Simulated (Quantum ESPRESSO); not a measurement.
Here is a Quantum ESPRESSO 7.5 calculation.

pw.in

```
&CONTROL
  calculation = 'scf'
  prefix = 'pwscf'
  outdir = './tmp'
  pseudo_dir = './pseudo'
  tprnfor = .true.
  tstress = .true.
  disk_io = 'nowf'
/
&SYSTEM
  ibrav = 0
  nat = 2
  ntyp = 2
  ecutwfc = 66
  nbnd = 20
  occupations = 'smearing'
  smearing = 'fd'
  degauss = 0.00367493
/
&ELECTRONS
  conv_thr = 4d-10
  electron_maxstep = 120
  mixing_beta = 0.5
/
ATOMIC_SPECIES
Hg   200.5920 Hg_ONCV_PBE-1.2.upf
S     32.0600 S_ONCV_PBE-1.2.upf
CELL_PARAMETERS angstrom
   0.0000000000    2.9258500000    2.9258500000
   2.9258500000    0.0000000000    2.9258500000
   2.9258500000    2.9258500000    0.0000000000
ATOMIC_POSITIONS crystal
Hg     0.0000000000    0.0000000000    0.0000000000
S      0.7500000000    0.7500000000    0.7500000000
K_POINTS automatic
5 5 5 0 0 0
```

Potentials or basis: SG15 PBE 1.2.

Launch:

```sh
$ OMP_NUM_THREADS=1 mpirun -n 2 pw.x -nk 2 -in pw.in > pw.out
```

Predict the pressure.

4.4 GPa.

What does it give for the band gap on the k mesh?

None (metal or under the smearing width).

Caveat: the k mesh is coarse (spacing up to 0.37 Å⁻¹), so the values aren't converged. The run has no spin-orbit coupling, so splittings on Hg are missing.

Timing: the PBE single point behind this (2 atoms in its input) took 9.4 s on 2 MPI ranks of Arm Neoverse V1. The host was shared with other jobs.
